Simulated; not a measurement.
## BAs: random displacements

Theory: DFT r2SCAN, scalar-relativistic, plane waves, PAW. Cutoff 500 eV, Γ-centred 6×6×6 k-points, Gaussian smearing of 0.05 eV. No spin polarisation. Energies are free energies at this smearing, counted from the undisturbed cell; pressure is positive in compression.

The undisturbed cell (as given, not relaxed at this level):

```yaml
crystal:
  lattice:
    - [4.77700, 0.00000, 0.00000]
    - [0.00000, -4.77700, 0.00000]
    - [0.00000, 0.00000, -4.77700]
  atoms:
    - { symbol: B, position: [0.00000, 0.50000, 0.50000] }
    - { symbol: B, position: [0.50000, 0.00000, 0.50000] }
    - { symbol: B, position: [0.50000, 0.50000, 0.00000] }
    - { symbol: B, position: [0.00000, 0.00000, 0.00000] }
    - { symbol: As, position: [0.75000, 0.75000, 0.75000] }
    - { symbol: As, position: [0.25000, 0.25000, 0.75000] }
    - { symbol: As, position: [0.25000, 0.75000, 0.25000] }
    - { symbol: As, position: [0.75000, 0.25000, 0.25000] }
```

The atoms are displaced (Å, in the unstrained cell):

```csv
atom,ux,uy,uz
B1,-0.318,-0.090,-0.068
B2,0.407,-0.219,0.407
B3,0.223,0.341,0.111
B4,-0.058,-0.168,-0.159
As5,-0.224,-0.100,-0.192
As6,-0.088,-0.098,0.279
As7,-0.235,0.274,-0.408
As8,0.292,0.061,0.031
```

Strain (Voigt, engineering shear): (0.0490, -0.0162, 0.0086, 0.0294, 0.0344, 0.0669).

(1) What are the energy change, the stress and the forces?

## Answers

(1) ΔE = 1352.5 meV/atom; stress (xx, yy, zz, yz, xz, xy; compression positive) (17.88, 21.63, 13.22, -4.54, 15.21, -12.55) GPa.
| atom | Fx (eV/Å) | Fy | Fz |
| --- | --- | --- | --- |
| B1 | -1.83 | 0.30 | -4.48 |
| B2 | -10.82 | 8.52 | -9.08 |
| B3 | -2.91 | -1.18 | 0.58 |
| B4 | 5.24 | 6.26 | 5.34 |
| As5 | 2.01 | -1.59 | 1.42 |
| As6 | 1.47 | 2.29 | -3.26 |
| As7 | 5.74 | -5.97 | 6.57 |
| As8 | 1.11 | -8.64 | 2.89 |

Cost: 1 run of about 0.54 core-minutes, on AMD EPYC 9R45 (Zen 5) (shared hosts).